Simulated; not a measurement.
Crystal: TiClO.

```
Ti Cl O
1.0
     3.38000    0.00000    0.00000
     0.00000    3.79000    0.00000
     0.00000    0.00000    8.03000
Ti Cl O
2 2 2
Direct
  0.50000 0.00000 0.87800
  0.00000 0.50000 0.12200
  0.00000 0.00000 0.68000
  0.50000 0.50000 0.32000
  0.00000 0.00000 0.06500
  0.50000 0.50000 0.93500
```

```yaml
Program: an electronic-structure code
Task: relaxation of cell and atoms
Functional: RPBE
Dispersion: D4
Potentials_or_basis: built-in PAW
Cutoff: "420 eV (not typed: the program's choice for these potentials)"
k_mesh: 8 × 7 × 4
Occupations: fermi-dirac, width 0.05 eV
Spin: no spin polarisation
```

At the start: volume 17.14 Å³/atom.

Task: Where does the relaxation end?

Result: It ends after 13 steps and the volume is 16.40 Å³/atom (-4.3 %); space group Pmmn (No. 59, to 0.05 Å).

Step by step:
| step | energy change (eV) | largest force (eV/Å) | volume (Å³) |
| --- | --- | --- | --- |
| 1 | 0.0000 | 1.6902 | 102.87 |
| 2 | -0.2980 | 0.2678 | 98.61 |
| 3 | -0.3336 | 0.1899 | 99.05 |
| 4 | -0.3512 | 0.1943 | 99.93 |
| 5 | -0.4209 | 0.7881 | 103.60 |
| 6 | -0.4580 | 0.8259 | 102.46 |
| 7 | -0.5349 | 0.0528 | 99.94 |
| 8 | -0.5398 | 0.1034 | 98.92 |
| 9 | -0.5405 | 0.0483 | 99.18 |
| 10 | -0.5413 | 0.0060 | 98.86 |
| 11 | -0.5406 | 0.0058 | 98.86 |
| 12 | -0.5416 | 0.0047 | 98.39 |
| 13 | -0.5409 | 0.0046 | 98.39 |

Final structure:
```
Ti Cl O
1.0
     3.23937    0.00000    0.00000
     0.00000    3.97126    0.00000
     0.00000    0.00000    7.64837
Ti Cl O
2 2 2
Direct
  0.50000 0.00000 0.90673
  0.00000 0.50000 0.09327
  0.00000 0.00000 0.67381
  0.50000 0.50000 0.32619
  0.00000 0.00000 0.08080
  0.50000 0.50000 0.91920
```

Caveat: the plane-wave basis is chosen anew once the cell has moved, so the energies of steps on either side of that aren't comparable; the PAW data sets come from PBE, with cores solved anew for the run's functional, which leaves a small shift of forces and pressure.

The RPBE+D4 cell relaxation behind this (6 atoms in its input) took 2.2 min (wall time) on 2 threads of Intel Xeon at 2.5 GHz (Skylake/Cascade Lake), with a peak memory of 0.51 GiB. Launch command: `dft run input.yaml --threads 2 --pin off --max-ram 5632MiB --backend cpu --events-out ev --progress --plain --runs-dir out`. The host was shared with other jobs. The program was a development build.
